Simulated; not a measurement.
The system is TiO.

```
CELL_PARAMETERS angstrom
3.03100 0.00000 0.00000
-1.51550 2.62492 0.00000
0.00000 0.00000 3.23770
ATOMIC_POSITIONS crystal
Ti 0.66667 0.33333 0.00000
O 0.00000 0.00000 0.50000
```

Base run:

- Program: an electronic-structure code
- Functional: PBEsol
- Potentials or basis: built-in PAW
- Cutoff: 420 eV (not typed: the program's choice for these potentials)
- k mesh: 10 × 10 × 8
- Occupations: fermi-dirac, width 0.05 eV
- Spin: no spin polarisation
- Hubbard terms: Ti d U = 6 eV

Its results: band gap on the k mesh 0.20 eV, indirect (least direct gap 0.75 eV); pressure -22.2 GPa.

Q: The run is repeated on the same cell with these changes: hubbard terms from Ti d U = 6 eV to Ti d U = 1 eV. What comes out?

A: Band gap on the k mesh none (metal or under the smearing width); pressure -39.5 GPa.

Caveats: the PAW data sets come from PBE, with cores solved anew for the run's functional, which leaves a small shift of forces and pressure; the pressure on the cell as given is tens of GPa (some runs); U without spin polarisation on a metal has little footing (some runs).

A k mesh can miss the band edges.

Of two timed runs behind this (inputs of 2 atoms), the shorter took 3.9 s of wall time and the longer 9.1 s, on 2 threads of AMD EPYC 7R43 (Zen 3). Launch command: `dft run input.yaml --threads 2 --pin off --max-ram 5632MiB --backend cpu --events-out ev --progress --plain --runs-dir out`. The hosts were shared with other jobs. The program was a development build.
